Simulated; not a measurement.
Computed properties of CsGeCl₃ (R3m)

All numbers come from a PAW code. (Simulation; no magnetic order is allowed.)

CsGeCl₃ (R3m) from a database of computed structures, relaxed with r2SCAN. It is trigonal, R3m (No. 160); a = 7.715 Å, c = 9.498 Å in the conventional setting, 32.64 Å³ an atom. Around Cs lie 12 Cl at 3.87–3.89 Å; around Ge lie 6 Cl at 2.37–3.10 Å; around Cl lie 2 Ge at 2.37–3.10 Å and 4 Cs at 3.87–3.89 Å.

```cif
data_structure
_symmetry_space_group_name_H-M 'R3m:H'
_symmetry_Int_Tables_number 160
_cell_length_a 7.7153
_cell_length_b 7.7153
_cell_length_c 9.4982
_cell_angle_alpha 90.000
_cell_angle_beta 90.000
_cell_angle_gamma 120.000
_cell_volume 489.64
loop_
_atom_site_label
_atom_site_type_symbol
_atom_site_symmetry_multiplicity
_atom_site_Wyckoff_symbol
_atom_site_fract_x
_atom_site_fract_y
_atom_site_fract_z
_atom_site_occupancy
Cs1 Cs 3 a 0.33333 0.66667 0.66471 1
Ge1 Ge 3 a 0.33333 0.66667 0.18165 1
Cl1 Cl 9 b 0.18312 0.36623 0.31432 1
```

Relaxed lattice by functional, symmetry kept:
```
functional  k mesh  a (Å)  c (Å)  volume (Å³/atom)
       PBE   4×4×4  7.779  9.796             34.22
    r2SCAN   4×4×4  7.715  9.498             32.64
    PBEsol   4×4×4  7.531  9.260             30.32
       LDA   4×4×4  7.337  8.968             27.87
```

Gaps on the r2SCAN cell, each the least over its mesh and the special points:
```
   level  k mesh  gap (eV)    kind  edges  least direct gap (eV)        rough cost
     LDA   6×6×6      1.99  direct     H₂                   1.99   20 core-seconds
     PBE   6×6×6      2.13  direct      T                   2.13   40 core-seconds
 PBE+SOC   6×6×6      2.04  direct     H₂                   2.04  2.6 core-minutes
  r2SCAN   6×6×6      2.43  direct      T                   2.43   40 core-seconds
   HSE06   4×4×4      2.88  direct      T                   2.88    7 core-minutes
DDH-PBE0   4×4×4      3.69  direct      T                   3.69   10 core-minutes
    PBE0   4×4×4      3.56  direct      T                   3.56    7 core-minutes
 r2SCAN0   4×4×4      3.76  direct      T                   3.76   10 core-minutes
```
PBE: smearing of 0.02 eV; the others have fixed occupations.
Wave cutoffs: 420 eV, 500 eV (r2SCAN, r2SCAN0).
Costs come from shared machines and give only the order; PBE's includes the band path. The runs had 4 threads of Arm Neoverse V1 (shared host).

HSE06 gives a direct gap of 2.88 eV at T. Spin-orbit coupling changes the PBE gap by -0.090 eV, to 2.04 eV.

r2SCAN covers 41 % of the step from PBE to HSE06, while HSE06 needs about 10 times r2SCAN's rough cost (on a coarser mesh). Spin-orbit coupling moves PBE's least or direct gap by up to 0.091 eV, so it is at the margin where a tenth of an eV counts. All these functionals give a gap of the same kind, direct.

r2SCAN (ground state on 4×4×4): The clamped-ion dielectric constant comes out as 3.54 along x and y, 3.35 along z. Born charges, averaged over directions: Cs +1.32, Ge +2.90, Cl -1.41 e. PBE (ground state on 4×4×4): The electronic dielectric tensor ε∞ is 3.73 along x and y, 3.57 along z. Born charges, averaged over directions: Cs +1.34, Ge +2.90, Cl -1.41 e.

On the PBEsol cell (a = 7.531 Å, c = 9.260 Å), with PBEsol: All optical modes at Γ are real, from 39 to 204 cm⁻¹ without the longitudinal term; this says nothing of other wave vectors. With the long-range field the highest mode reaches 276 cm⁻¹. The program warns that the force constants, and all that is formed from them, aren't settled on this k mesh. ε∞: 4.59 along x and y, 4.43 along z. With the ions relaxed, ε⁰ is 16.1 along x and y, 13.7 along z. Born charges, averaged over directions: Cs +1.35, Ge +3.47, Cl -1.61 e.

Only the levels marked +SOC include spin-orbit coupling.
